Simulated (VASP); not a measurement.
# Mg2Ge in VASP: one cell, several levels of theory

What does VASP give for Mg2Ge, database structure, under -2.0 % equal strain in all directions, the cell held fixed? Runs: PBE, r2SCAN.

Code: VASP 6.6.1. PAW datasets, plane waves. (Simulation; spin polarisation is off.)

### Step 1. The system as given

The cell comes from an earlier relaxation with r2SCAN in another program.

The symmetry is Fm-3m (No. 225, cubic); a = 6.238 Å in the conventional setting, 20.23 Å³ an atom. Mg has 4 Ge at 2.70 Å; Ge has 8 Mg at 2.70 Å.

The structure in full:

Space group Fm-3m (No. 225). a = 6.238 Å, b = 6.238 Å, c = 6.238 Å, α = 90.00°, β = 90.00°, γ = 90.00°
```
atom  site  symmetry       x       y       z
  Mg    8c      -43m  0.2500  0.2500  0.7500
  Ge    4a      m-3m  0.0000  0.0000  0.0000
```

### Step 2. PBE

INCAR reads:

```
ENCUT = 520.000000
SIGMA = 0.020000
EDIFF = 1.00e-07
GGA = PE
PREC = Accurate
IBRION = -1
ISIF = 2
ISMEAR = -1
NBANDS = 16
NELM = 120
NSW = 0
LASPH = .TRUE.
LCHARG = .FALSE.
LWAVE = .FALSE.
LREAL = .FALSE.
```

KPOINTS reads:

```
KPOINTS created by Atomic Simulation Environment
0
Gamma
8 8 8
0 0 0
```

KPOINTS_OPT reads:

```
special points
7
Reciprocal
0.0000000000 0.0000000000 0.0000000000 1
0.5000000000 0.0000000000 0.5000000000 1
0.6250000000 0.2500000000 0.6250000000 1
0.3750000000 0.3750000000 0.7500000000 1
0.5000000000 0.5000000000 0.5000000000 1
0.5000000000 0.2500000000 0.7500000000 1
0.0000000000 0.5000000000 0.5000000000 1
```

POSCAR reads:

```
Mg Ge
 1.0000000000000000
     0.0000000000000000    3.1191252123000002    3.1191252123000002
     3.1191252123000002    0.0000000000000000    3.1191252123000002
     3.1191252123000002    3.1191252123000002    0.0000000000000000
 Mg  Ge
   2   1
Cartesian
  4.6786878184500003  4.6786878184500003  4.6786878184500003
  1.5595626061500001  1.5595626061500001  1.5595626061500001
  0.0000000000000000  0.0000000000000000  0.0000000000000000
```

The run uses the recommended PBE PAW datasets (18 valence electrons a neutral cell).

On the command line:

```bash
$ mpirun -np 1 vasp_std
```

Printed to the terminal (iteration lines stand in OSZICAR):

```text
POSCAR found type information on POSCAR MgGe
 POSCAR found :  2 types and       3 ions
 LDA part: xc-table for (Slater+PW92), standard interpolation
 POSCAR, INCAR and KPOINTS ok, starting setup
 FFT: planning ... GRIDC
 FFT: planning ... GRID_SOFT
 FFT: planning ... GRID
 WAVECAR not read
 entering main loop
 Start KPOINTS_OPT (optional k-point list driver)
k-point batch [1-7\7]
```

OSZICAR:

```text
N       E                     dE             d eps       ncg     rms          rms(c)
DAV:   1     0.884299639844E+02    0.88430E+02   -0.86635E+03   992   0.192E+03
DAV:   2     0.341852320506E+01   -0.85011E+02   -0.80779E+02  1008   0.443E+02
DAV:   3    -0.842443515717E+01   -0.11843E+02   -0.11795E+02  1168   0.920E+01
DAV:   4    -0.875138537442E+01   -0.32695E+00   -0.32692E+00  1152   0.156E+01
DAV:   5    -0.875802926162E+01   -0.66439E-02   -0.66438E-02  1144   0.252E+00    0.338E+00
DAV:   6    -0.836531956779E+01    0.39271E+00   -0.42038E-01  1144   0.353E+00    0.179E+00
DAV:   7    -0.827928013186E+01    0.86039E-01   -0.24846E-01  1128   0.310E+00    0.535E-01
DAV:   8    -0.828019954826E+01   -0.91942E-03   -0.18752E-02  1224   0.195E+00    0.132E-01
DAV:   9    -0.828011466831E+01    0.84880E-04   -0.12767E-03  1184   0.589E-01    0.301E-02
DAV:  10    -0.828012813884E+01   -0.13471E-04   -0.87876E-05  1048   0.741E-02    0.105E-02
DAV:  11    -0.828013311774E+01   -0.49789E-05   -0.16552E-05  1016   0.435E-02    0.518E-03
DAV:  12    -0.828013319700E+01   -0.79260E-07   -0.25351E-06  1264   0.169E-02    0.967E-04
DAV:  13    -0.828013318410E+01    0.12903E-07   -0.20202E-07  1032   0.266E-03
   1 F= -.82801332E+01 E0= -.82800459E+01  d E =-.174604E-03
       N       E                     dE             ncg
DAV:   1    -0.168744588442E+03   -0.42736E+04      240
DAV:   2    -0.745757661350E+03   -0.57701E+03      256
DAV:   3    -0.822336966217E+03   -0.76579E+02      264
DAV:   4    -0.824635055909E+03   -0.22981E+01      328
DAV:   5    -0.824682130696E+03   -0.47075E-01      248
DAV:   6    -0.824683922430E+03   -0.17917E-02      336
DAV:   7    -0.824684016219E+03   -0.93789E-04      264
DAV:   8    -0.824684020823E+03   -0.46036E-05      352
DAV:   9    -0.824684020969E+03   -0.14659E-06      240
DAV:  10    -0.824684020974E+03   -0.50204E-08      264
```

The lines after F= are the extra pass for the points of KPOINTS_OPT, at fixed density; their E is not a total energy.

Parts of OUTCAR:

```text
k-points           NKPTS =     29   k-points in BZ     NKDIM =     29   number of bands    NBANDS=     16

   NELECT =      18.0000    total number of electrons

   dimension x,y,z NGX =    36 NGY =   36 NGZ =   36
   dimension x,y,z NGXF=    72 NGYF=   72 NGZF=   72

  energy-cutoff  :      520.00
  volume of cell :       60.69
      direct lattice vectors                 reciprocal lattice vectors
     0.000000000  3.119125212  3.119125212    -0.160301356  0.160301356  0.160301356
     3.119125212  0.000000000  3.119125212     0.160301356 -0.160301356  0.160301356
     3.119125212  3.119125212  0.000000000     0.160301356  0.160301356 -0.160301356

 k-points in reciprocal lattice and weights: KPOINTS created by Atomic Simulation Env
   0.00000000  0.00000000  0.00000000       0.002
   0.12500000  0.00000000  0.00000000       0.016
   0.25000000  0.00000000  0.00000000       0.016
   0.37500000  0.00000000  0.00000000       0.016
   0.50000000  0.00000000  0.00000000       0.008
   0.12500000  0.12500000  0.00000000       0.012
   0.25000000  0.12500000  0.00000000       0.047
   0.37500000  0.12500000  0.00000000       0.047
[... 21 more k-points ...]

 E-fermi :   3.9964

 k-point     1 :       0.0000    0.0000    0.0000
  band No.  band energies     occupation
      1     -19.7105      2.00000
      2     -19.7105      2.00000
      3     -19.7105      2.00000
      4     -19.6890      2.00000
      5     -19.6890      2.00000
      6      -6.0962      2.00000
      7       3.9563      1.76336
      8       3.9563      1.76330
      9       3.9563      1.76330
     10       5.3964      0.00000
     11       6.9311      0.00000
     12       6.9311      0.00000
     13       6.9311      0.00000
     14      10.1964      0.00000
     15      10.1964      0.00000
     16      10.7744      0.00000

 k-point     2 :       0.1250    0.0000    0.0000
  band No.  band energies     occupation
      1     -19.7104      2.00000
      2     -19.7103      2.00000
      3     -19.7103      2.00000
      4     -19.6890      2.00000
      5     -19.6890      2.00000
      6      -5.9565      2.00000
      7       2.6153      2.00000
      8       3.7942      1.99992
      9       3.7942      1.99992
     10       5.9215      0.00000
     11       7.2199      0.00000
     12       7.2199      0.00000
     13       7.5167      0.00000
     14       9.3951      0.00000
     15       9.3951      0.00000
     16      10.8106      0.00000

 k-point     3 :       0.2500    0.0000    0.0000
  band No.  band energies     occupation
      1     -19.7104      2.00000
      2     -19.7097      2.00000
      3     -19.7097      2.00000
      4     -19.6889      2.00000
      5     -19.6889      2.00000
      6      -5.5636      2.00000
      7       0.8689      2.00000
      8       3.4974      2.00000
      9       3.4974      2.00000
     10       5.6568      0.00000
     11       7.3509      0.00000
     12       7.3509      0.00000
     13       9.0649      0.00000
     14       9.3962      0.00000
     15       9.3962      0.00000
     16      10.2399      0.00000

 k-point     4 :       0.3750    0.0000    0.0000
  band No.  band energies     occupation
      1     -19.7103      2.00000
      2     -19.7092      2.00000
      3     -19.7092      2.00000
      4     -19.6888      2.00000
      5     -19.6888      2.00000
      6      -5.0371      2.00000
      7      -0.5254      2.00000
      8       3.2758      2.00000
      9       3.2758      2.00000
     10       5.3705      0.00000
     11       6.9719      0.00000
     12       6.9719      0.00000
     13       9.1399      0.00000
     14      10.7478      0.00000
     15      10.7478      0.00000
     16      11.5416      0.00000

 k-point     5 :       0.5000    0.0000    0.0000
  band No.  band energies     occupation
      1     -19.7102      2.00000
      2     -19.7090      2.00000
      3     -19.7090      2.00000
      4     -19.6887      2.00000
      5     -19.6887      2.00000
      6      -4.7403      2.00000
      7      -1.1178      2.00000
      8       3.1981      2.00000
      9       3.1981      2.00000
     10       5.2682      0.00000
     11       6.7964      0.00000
     12       6.7964      0.00000
     13       8.9626      0.00000
     14      12.3723      0.00000
     15      12.3723      0.00000
     16      12.9907      0.00000

 k-point     6 :       0.1250    0.1250    0.0000
  band No.  band energies     occupation
      1     -19.7107      2.00000
      2     -19.7100      2.00000
      3     -19.7100      2.00000
      4     -19.6891      2.00000
      5     -19.6888      2.00000
      6      -5.9098      2.00000
      7       2.7366      2.00000
      8       3.4202      2.00000
      9       3.4202      2.00000
     10       6.3841      0.00000
     11       6.6196      0.00000
     12       7.7580      0.00000
     13       7.7581      0.00000
     14       8.4593      0.00000
     15      10.4216      0.00000
     16      11.6872      0.00000

 k-point     7 :       0.2500    0.1250    0.0000
  band No.  band energies     occupation
      1     -19.7107      2.00000
      2     -19.7096      2.00000
      3     -19.7095      2.00000
      4     -19.6892      2.00000
      5     -19.6886      2.00000
      6      -5.5997      2.00000
      7       1.3844      2.00000
      8       3.0511      2.00000
      9       3.0989      2.00000
     10       6.2046      0.00000
     11       6.9398      0.00000
     12       7.5097      0.00000
     13       8.2338      0.00000
     14       9.5685      0.00000
     15      10.3278      0.00000
     16      11.2372      0.00000

 k-point     8 :       0.3750    0.1250    0.0000
  band No.  band energies     occupation
      1     -19.7105      2.00000
      2     -19.7093      2.00000
      3     -19.7090      2.00000
      4     -19.6891      2.00000
      5     -19.6885      2.00000
      6      -5.1056      2.00000
      7      -0.0422      2.00000
      8       2.6480      2.00000
      9       2.8627      2.00000
     10       5.8722      0.00000
     11       7.0363      0.00000
     12       7.8679      0.00000
     13       8.1511      0.00000
     14      10.4632      0.00000
     15      11.3996      0.00000
     16      11.7532      0.00000

 k-point     9 :       0.5000    0.1250    0.0000
  band No.  band energies     occupation
      1     -19.7102      2.00000
      2     -19.7091      2.00000
      3     -19.7088      2.00000
      4     -19.6889      2.00000
      5     -19.6885      2.00000
      6      -4.6889      2.00000
      7      -0.9118      2.00000
      8       2.2849      2.00000
      9       2.8994      2.00000
     10       5.7583      0.00000
     11       6.8183      0.00000
     12       7.4215      0.00000
     13       9.5809      0.00000
     14      10.5711      0.00000
     15      12.2946      0.00000
     16      12.8509      0.00000

 k-point    10 :      -0.3750    0.1250    0.0000
  band No.  band energies     occupation
      1     -19.7101      2.00000
      2     -19.7092      2.00000
      3     -19.7090      2.00000
      4     -19.6887      2.00000
      5     -19.6887      2.00000
      6      -4.7925      2.00000
      7      -0.7113      2.00000
      8       2.1315      2.00000
      9       3.1440      2.00000
     10       5.9376      0.00000
     11       6.8713      0.00000
     12       7.2573      0.00000
     13       9.7601      0.00000
     14      10.3498      0.00000
     15      11.2826      0.00000
     16      12.3038      0.00000

 k-point    11 :      -0.2500    0.1250    0.0000
  band No.  band energies     occupation
      1     -19.7103      2.00000
      2     -19.7095      2.00000
      3     -19.7094      2.00000
      4     -19.6890      2.00000
      5     -19.6887      2.00000
      6      -5.2835      2.00000
      7       0.4014      2.00000
      8       2.2585      2.00000
      9       3.5193      2.00000
     10       6.2795      0.00000
     11       7.2582      0.00000
     12       7.4117      0.00000
     13       8.6726      0.00000
     14       8.7741      0.00000
     15      11.1133      0.00000
     16      11.8669      0.00000

 k-point    12 :      -0.1250    0.1250    0.0000
  band No.  band energies     occupation
      1     -19.7104      2.00000
      2     -19.7100      2.00000
      3     -19.7098      2.00000
      4     -19.6890      2.00000
      5     -19.6888      2.00000
      6      -5.7314      2.00000
      7       1.7578      2.00000
      8       2.8249      2.00000
      9       3.8367      1.99932
     10       6.4465      0.00000
     11       7.2961      0.00000
     12       7.3373      0.00000
     13       8.0309      0.00000
     14       8.4295      0.00000
     15      10.0718      0.00000
     16      11.6454      0.00000

[... the tables of k-points 13 to 29 left out ...]

  Total        1.8919923      1.8919923      1.8919923      0.0000000      0.0000000     -0.0000000
  in kB       49.9460925     49.9460925     49.9460925      0.0000000      0.0000000     -0.0000000
  external PRESSURE =      49.9460925 kB  Pullay stress =       0.0000000 kB

 POSITION                                       TOTAL-FORCE (eV/Angst)
 -----------------------------------------------------------------------------------
      4.67869      4.67869      4.67869         0.000000      0.000000      0.000000
      1.55956      1.55956      1.55956        -0.000000     -0.000000     -0.000000
      0.00000      0.00000      0.00000         0.000000     -0.000000     -0.000000
 -----------------------------------------------------------------------------------
    total drift:                               -0.000000      0.000000      0.000000

  FREE ENERGIE OF THE ION-ELECTRON SYSTEM (eV)
  ---------------------------------------------------
  free  energy   TOTEN  =        -8.2801331841 eV

  energy  without entropy=       -8.2799585801  energy(sigma->0) =       -8.28004588
```

It took 41 s on 1 MPI rank of Intel Xeon Platinum 8488C, shared host; peak memory 0.22 GiB.

The levels at the points of KPOINTS_OPT are read from vasprun.xml.

Near the gap, in eV above the top of the last filled band v; c is the band after it:

```
point    v−1      v     c   c+1
    Γ   0.00   0.00  1.44  2.97
    X  -2.11  -2.11  0.08  0.70
    U  -3.67  -1.76  0.75  3.31
    K  -3.67  -1.76  0.75  3.31
    L  -0.76  -0.76  1.31  2.84
    W  -3.81  -2.86  2.82  3.95
```

The PBE gap is 0.08 eV and indirect (Γ to X), with 1.44 eV as the least direct one. Pressure: 4.99 GPa; the forces vanish within 0.01 eV/Å.

[end of part 1 of 2]
